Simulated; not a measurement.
# LiCuO2 (C2/m): one cell, many starting occupations, part 3 of 3

Aim: start the open shells of LiCuO2 (C2/m) from different occupation matrices at one fixed cell, and see in which states the SCF ends. Cell and atoms stay fixed.

DFT r²SCAN+U (U = 3 eV, J = 0.7 eV on Cu d), plane waves, PAW.

**6. Random orbitals: drawn by pairs, first filling**

File input.yaml:

```yaml
crystal:
  lattice:
    - [2.85290778, -1.34857274, 0.0]
    - [2.85290778, 1.34857274, 0.0]
    - [-2.70862248, 0.0, 4.80049446]
  atoms:
    - { symbol: Cu, position: [0.0, 0.0, 0.0], spin: 2.0 }
    - { symbol: Li, position: [0.0, 0.0, 0.5] }
    - { symbol: O, position: [0.42472295, 0.42472295, 0.7478558] }
    - { symbol: O, position: [0.57527705, 0.57527705, 0.2521442] }
basis:
  ecutwfc: 500
  ecutrho_ratio: 4
kpoints:
  mp_grid: { grid: [8, 8, 4] }
hamiltonian:
  xc: r2scan
  hubbard:
    sites:
      - { site: 0, l: d, u: 3.0, j: 0.7, starting_ns: [{ spin: up, occupation_matrix: s0up }, { spin: down, occupation_matrix: s0down }] }
    occupation_matrices:
      s0up:
        matrix:
          - [0.97, 0.0, 0.0, 0.0, 0.0]
          - [0.0, 0.97, 0.0, 0.0, 0.0]
          - [0.0, 0.0, 0.97, 0.0, 0.0]
          - [0.0, 0.0, 0.0, 0.97, 0.0]
          - [0.0, 0.0, 0.0, 0.0, 0.97]
      s0down:
        matrix:
          - [0.495, 0.0, 0.0, 0.475, 0.0]
          - [0.0, 0.97, 0.0, 0.0, 0.0]
          - [0.0, 0.0, 0.02, 0.0, 0.0]
          - [0.475, 0.0, 0.0, 0.495, 0.0]
          - [0.0, 0.0, 0.0, 0.0, 0.97]
    ns_hold: { iters: 12 }
scf:
  occupations: { method: gaussian, width: 0.05 }
  lower_state_search: "off"
  max_iter: 150
output:
  forces: true
  stress: true
  eigenvalues: true
  populations: true
  hubbard: { sites: [{ site: 0, l: d }] }
magnetization:
  spin_polarized: true
```

The typed matrices put 0.97 on the chosen orbitals and 0.02 on the others, and are held for 12 cycles.

Run with:

```
> dft run input.yaml --threads 4 --pin off --max-ram 6144MiB --backend cpu --events-out ev --progress --plain --runs-dir out
```

Output, shortened:

```text
Warning: RAYON_NUM_THREADS=4 ignored (pool sized by the plan → 4); use --threads N
Cu: projections on atomic orbitals take those of the free atom [Ne] 3s2 3p6 3d10 4s1, of charge +0.00 (hamiltonian.pseudopotentials.projection_atoms); the dataset's partial waves leave at most 2.0e-6 of an orbital's norm unspanned inside its sphere
Li: projections on atomic orbitals take those of the free atom 1s2 2s1, of charge +0.00 (hamiltonian.pseudopotentials.projection_atoms); the dataset's partial waves leave at most 8.9e-11 of an orbital's norm unspanned inside its sphere
[...]
WARN: the starting moments were not kept: the SCF closed with an absolute magnetisation of 5.5e-6 μB, where they sum to 2 μB in size (1 site). That is at most 0.1 of that sum. Measured as dr2_m measures the in/out step, that magnetisation stands 1.4e-11 eV from none, at or under the [...]
  Cu0 d_3D up     Tr n = 4.5967  λ = 0.631 0.977 0.995 0.996 0.997  [yz 0.95 Bg(1.00) | x2-y2 0.77 Ag(1.00) | z2 0.86 Ag(1.00) | 2× xy 0.48 Ag(0.50)]
  Cu0 d_3D dn     Tr n = 4.5967  λ = 0.631 0.977 0.995 0.996 0.997  [yz 0.95 Bg(1.00) | x2-y2 0.77 Ag(1.00) | z2 0.86 Ag(1.00) | 2× xy 0.48 Ag(0.50)]
  specified occupation → Cu0 d_3D up: matrix, ‖Δ‖_F = 0.3416, Tr Δ = +0.2533, displaced = 0.2119, d_λ = 0.3416; orbital distance = 0.0000
  specified occupation → Cu0 d_3D dn: matrix, ‖Δ‖_F = 1.1536, Tr Δ = -1.6467, displaced = 0.8233, d_λ = 1.1362; orbital distance = 0.7431
  Tr n, λ and their labels are of the run-group-symmetrised matrices; stabiliser: 8 of 8 elements of G0×{1,Θ} (closed), max defect 3.5e-6 at τ = 1.3e-4
```

Wall time 14 s (4 threads of Arm Neoverse V2, shared host); peak memory 0.6 GiB.

It ends with a gap on the mesh of 0.87 eV, pressure 0.6 GPa, no moment over 0.05 μB in any sphere, largest force component 0.02 eV/Å, 4 symmetry operations imposed. The program reports that the typed filling wasn't kept.

The shells' filling, with natural orbitals sorted by occupation:

```csv
shell,channel,electrons,over 0.8,0.2 to 0.8,under 0.2
Cu 3d (atom 1),up,4.60,4,1,0
Cu 3d (atom 1),down,4.60,4,1,0
```

**7. From atoms, default search**

File input.yaml:

```yaml
crystal:
  lattice:
    - [2.85290778, -1.34857274, 0.0]
    - [2.85290778, 1.34857274, 0.0]
    - [-2.70862248, 0.0, 4.80049446]
  atoms:
    - { symbol: Cu, position: [0.0, 0.0, 0.0], spin: 2.0 }
    - { symbol: Li, position: [0.0, 0.0, 0.5] }
    - { symbol: O, position: [0.42472295, 0.42472295, 0.7478558] }
    - { symbol: O, position: [0.57527705, 0.57527705, 0.2521442] }
basis:
  ecutwfc: 500
  ecutrho_ratio: 4
kpoints:
  mp_grid: { grid: [8, 8, 4] }
hamiltonian:
  xc: r2scan
  hubbard: { sites: [{ site: 0, l: d, u: 3.0, j: 0.7 }] }
scf:
  occupations: { method: gaussian, width: 0.05 }
output:
  forces: true
  stress: true
  eigenvalues: true
  populations: true
  hubbard: { sites: [{ site: 0, l: d }] }
  write_density: true
  write_potential: true
  elf: true
  volumetric_format: npy
magnetization:
  spin_polarized: true
```

Run with:

```
> dft run input.yaml --threads 4 --pin off --max-ram 6144MiB --backend cpu --events-out ev --progress --plain --runs-dir out
```

Output, shortened:

```text
Warning: RAYON_NUM_THREADS=4 ignored (pool sized by the plan → 4); use --threads N
Cu: projections on atomic orbitals take those of the free atom [Ne] 3s2 3p6 3d10 4s1, of charge +0.00 (hamiltonian.pseudopotentials.projection_atoms); the dataset's partial waves leave at most 2.0e-6 of an orbital's norm unspanned inside its sphere
Li: projections on atomic orbitals take those of the free atom 1s2 2s1, of charge +0.00 (hamiltonian.pseudopotentials.projection_atoms); the dataset's partial waves leave at most 8.9e-11 of an orbital's norm unspanned inside its sphere
[...]
WARN: the starting moments were not kept: the SCF closed with an absolute magnetisation of 1.8e-5 μB, where they sum to 2 μB in size (1 site). That is at most 0.1 of that sum. Measured as dr2_m measures the in/out step, that magnetisation stands 2.7e-10 eV from none, at or under the [...]
     1     Li      2.2722    -0.0000
     2      O      6.8972     0.0000
     3      O      6.8972     0.0000
  spilling = 0.005726 (of n_electrons = 34.000000)
--- Occupation matrices: 1 shell (run DFT+U table (all-electron-ortho-atomic); ε = 5.29e-4) ---
  Cu0 d_3D: site group C2h (2/m)
  Cu0 d_3D up     Tr n = 4.5967  λ = 0.631 0.977 0.995 0.996 0.997  [yz 0.95 Bg(1.00) | x2-y2 0.77 Ag(1.00) | z2 0.86 Ag(1.00) | 2× xy 0.48 Ag(0.50)]
  Cu0 d_3D dn     Tr n = 4.5967  λ = 0.631 0.977 0.995 0.996 0.997  [yz 0.95 Bg(1.00) | x2-y2 0.77 Ag(1.00) | z2 0.86 Ag(1.00) | 2× xy 0.48 Ag(0.50)]
  Tr n, λ and their labels are of the run-group-symmetrised matrices; stabiliser: 8 of 8 elements of G0×{1,Θ} (closed), max defect 1.3e-5 at τ = 1.1e-4
```

Run time: 13 s. Hardware: 4 threads of Arm Neoverse V2, shared host; peak memory 0.61 GiB.

End state: a gap on the mesh of 0.87 eV, pressure 0.6 GPa, no moment over 0.05 μB in any sphere, largest force component 0.02 eV/Å, 4 symmetry operations imposed.

The shells' filling, with natural orbitals sorted by occupation:

```csv
shell,channel,electrons,over 0.8,0.2 to 0.8,under 0.2
Cu 3d (atom 1),up,4.60,4,1,0
Cu 3d (atom 1),down,4.60,4,1,0
```

The maps below are laid out on this run's own conventional cell (a, b, c = 5.706, 2.697, 5.512 Å).

Density in a lattice plane of the grid's cell (edges 5.71 and 5.51 Å, at 0.000 of the third edge), which holds Cu and Li and O.

Ten even steps from ' ' (0.04 e/Å³) to '@' (69.75 e/Å³):
```
++::                                        ::==
                                            ....
                                                
                                                
                    ....                        
                                                
                                                
                                                
                                                
..                                              
                                                
                                                
                                                
                                                
                          ....                  
                                                
                                                
  ....                                          
++==::                                        ::
@@**..                                      ..**
```
Columns run along the first of these edges and rows up along the second, over one cell in 24 and 20 even steps from the bottom left corner. Atoms in the plane (fractional): Cu at (0.00, 0.00), Li at (1.00, 0.50), O at (0.42, 0.75), O at (0.58, 0.25).

ELF in the same plane.

Ten even steps from ' ' (0.01) to '@' (0.98):
```
##==::....        ....::------::..    ..::::==##
--::....        ::--++********==..    ..::::--==
......      ..--++########%%##++::    ......::..
            --**####++++##%%##++..      ........
          ::**%%%%**--==%%%%##==..              
        ..++%%%%%%****##%%%%**::                
        ..++%%%%%%%%%%%%%%**--                  
--++==    ==##%%%%%%%%##**--                    
@@@@##..  ::++******++--..                  ..**
@@@@**      ..::::::..      ..::::::..      **@@
@@**..                  ..--++******++::  ..##@@
--                    --**##%%%%%%%%##==    ==++
                    --**%%%%%%%%%%%%%%++..      
                  ::**%%%%##****%%%%%%++..      
                ..==##%%%%==--**%%%%**::        
  ........      ..++##%%##++++####**--          
....::......    ::++##%%########++--..      ....
--==--::::..    ..==********++--::        ....::
####==::::..    ..::------::....        ....::==
@@##==::....        ..........        ....::==##
```
Columns run along the first of these edges and rows up along the second, over one cell in 24 and 20 even steps from the bottom left corner. Atoms in the plane (fractional): Cu at (0.00, 0.00), Li at (1.00, 0.50), O at (0.42, 0.75), O at (0.58, 0.25).

Both are smooth fields of the valence electrons: close to the nuclei they are not physical.

Maxima of ELF outside the ion cores: 0.88 on the O–Li line, 0.7 Å from O; 0.87 beside O, off the lines to its neighbours, 0.7 Å from O.

**8. All runs side by side**

What follows sums up all 3 parts.

Energies count from the lowest free state and have the smearing extrapolated to zero.

| start | energy (meV/atom) | gap (eV) | pressure (GPa) | largest moment (μB) | SCF cycles | time |
| --- | --- | --- | --- | --- | --- | --- |
| random orbitals: drawn by pairs, first filling | 0.0 | 0.87 | 0.6 | 0.00 | 33 | 14 s |
| natural orbitals of the symmetric run, filled by rank | 0.0 | 0.87 | 0.6 | 0.00 | 34 | 16 s |
| from atoms, symmetry kept, no search | 0.0 | 0.87 | 0.6 | 0.00 | 26 | 12 s |
| from atoms, default search | 0.0 | 0.87 | 0.6 | 0.00 | 26 | 13 s |
| random orbitals: single harmonics, first filling | 0.0 | 0.87 | 0.6 | 0.00 | 35 | 16 s |
| random orbitals: fully mixed, first filling | 0.0 | 0.87 | 0.6 | 0.00 | 34 | 23 s |

The 6 free runs end within about 1 meV/atom of each other. The run with the program's default settings reaches the lowest one found. The lowest state found need not be the ground state, and the geometry wasn't relaxed for any of them.
